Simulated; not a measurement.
## Kick test of a cell of ZnCdSe2

It was relaxed at this level from a Materials Project cell.

These are results of an electronic-structure code, DFT PBE, scalar-relativistic, plane waves, PAW, not measurements. Plane waves to 420 eV, a k mesh through Γ of 6×6×6 on the computed 4-atom cell and Gaussian smearing (0.02 eV); no spin polarisation.

The cell below (4 atoms, space group R3m (No. 160)) is relaxed within its symmetry.

```
Zn Cd Se
1.0
     2.10473    1.21517    6.92572
    -2.10473    1.21517    6.92572
     0.00000   -2.43033    6.92572
Zn Cd Se
1 1 2
Direct
  0.49963 0.49963 0.49963
  0.00158 0.00158 0.00158
  0.13013 0.13013 0.13013
  0.61867 0.61867 0.61867
```

For the test a repeat of it with 8 atoms (edges 4.21, 7.29, 7.34 Å) was strained at random (σ = 1.5 % a component), the atoms were moved at random (σ = 0.10 Å), and all was relaxed again on a coarse 4×2×4 mesh (in the run’s order of axes) with 0.10 eV smearing, with no symmetry imposed.

Question: Does it come back?

Answer: It returns, within 1 meV/atom of the unmoved cell on that mesh and with the same symmetry when read at 0.1 Å (Cm at 0.01 Å, so small strains and shifts remain). No instability shows in this cell; modes of other wave vectors, which need another repeat, aren't tested. Another cell of ZnCdSe2 relaxed alike, in P-4m2 (a Materials Project cell), lies 12 meV/atom lower, so this cell isn't the stable form at this level.

Wall-clock times, where recorded: PBE single point (8 atoms), 13 s; PBE cell relaxation (3 runs, 4 to 8 atoms), 49 s to 2.3 min each. They ran on one thread of Intel Xeon at 2.7 GHz. Launch command: `dft run input.yaml --threads 1 --pin off --max-ram 2560MiB --backend cpu --events-out ev --progress --plain --runs-dir out`. This isn't a like-for-like benchmark. The hosts were shared, so the times are rough. The program was a development build.
